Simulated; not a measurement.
## Sb: the change of energy less free atoms and pressure with volume per atom

Periodic Kohn-Sham DFT of a crystal at fixed atoms; pressure and stress are positive in compression; the energy is the free energy less that of spherical unpolarised free atoms; site moments are those in the method's own spheres, positive along +z. The results are calculated, by an electronic-structure code.

Cell of the first row (space group P6_3/mmc, No. 194):
```
cell vectors (Å)
   3.3002     0.0000     0.0000
  -1.6501     2.8581     0.0000
   0.0000     0.0000     5.2212
atoms (fractions of the cell vectors)
Sb  0.33333  0.66667  0.25000
Sb  0.66667  0.33333  0.75000
```

Settings of every row: method all-electron LAPW; functional PBE; relativity scalar; k mesh 12x12x7; filling fermi-dirac; smearing width 0.05 eV; basis error target 0.5 meV/atom; nucleus gaussian.

Atom start moment: 0 on all atoms.

Limits: no spin-orbit coupling on heavy atoms.

```
row  volume per atom (Å³)  energy less free atoms (eV/atom)  pressure (GPa)
  1                24.624                                 ?               ?
  2                25.148                           -3.8074           6.273
  3                25.672                           -3.8251           4.574
  4                25.934                           -3.8319           3.784
  5                26.458                           -3.8418           2.315
  6                 26.72                            -3.845           1.633
  7                27.244                           -3.8483           0.367
  8                27.767                           -3.8476          -0.775
```

Question: what energy less free atoms and pressure should row 1 give?

Worked fit of energy less free atoms. Take u = (V_r/V)^(2/3) − 1 with V_r = 26.458 Å³ an atom, which is twice the finite (Eulerian) strain; such expansions in the strain, on which the Birch-Murnaghan equation of state is built, carry the rest volume and the bulk modulus. The shown rows have u = 0.03443, 0.02031, 0.01343, 0, -0.00655, -0.01933, -0.03168. Least squares give energy less free atoms = −3.84181 + 0.5737 × u + 12.347 × u² eV/atom; a straight line predicts inner rows, each left out in turn, worse (root mean square 0.0045 against 3.6e-05 eV/atom). All shown rows lie on it to the printed digit. Its lowest point lies at u = -0.0232, or V = 27.41 Å³ an atom, and the curvature there gives the bulk modulus at fixed shape and fractions, B = (4/9)(1 + u)² E″(u)/V = 61.2 GPa. Letting shape and atoms relax would as a rule lower it, by much in layered, chain or molecular crystals. The withheld row has u = 0.04906, so the fit gives −3.84181 + 0.5737 × (0.04906) + 12.347 × (0.04906)² = -3.7839 eV/atom.

The calculation gave -3.7839 eV/atom. The fit meets it to the printed digit. This row lies beyond the range of the fit.

Worked fit of pressure. Take u = (V_r/V)^(2/3) − 1 with V_r = 26.458 Å³ an atom, which is twice the finite (Eulerian) strain; such expansions in the strain, on which the Birch-Murnaghan equation of state is built, carry the rest volume and the bulk modulus. The shown rows have u = 0.03443, 0.02031, 0.01343, 0, -0.00655, -0.01933, -0.03168. Least squares give pressure = 2.3149 + 105.879 × u + 263.57 × u² GPa; a straight line predicts inner rows, each left out in turn, worse (root mean square 0.096 against 0.00034 GPa). All shown rows lie on it to the printed digit. The pressure vanishes at u = -0.0232, or V = 27.41 Å³ an atom, and there the bulk modulus at fixed shape and fractions is B = −V dP/dV = (2/3)(1 + u) dP/du = 61 GPa. Letting shape and atoms relax would as a rule lower it, by much in layered, chain or molecular crystals. The withheld row has u = 0.04906, so the fit gives 2.3149 + 105.879 × (0.04906) + 263.57 × (0.04906)² = 8.144 GPa.

The calculation gave 8.145 GPa. The fit lies 0.001 GPa (0.011 % of the column's range) below it, one unit of the last digit. This row lies beyond the range of the fit.

Run times: 8 timed runs behind this (inputs of 2 atoms) needed 9.1 to 9.6 s of wall time each (median 9.3 s), on one thread of Intel Xeon 6975P-C (Granite Rapids). Launch command: `dft run input.yaml --threads 1 --pin off --max-ram 3072MiB --backend cpu --events-out ev --progress --plain --runs-dir out`. The hosts were shared, and the program was a development build.
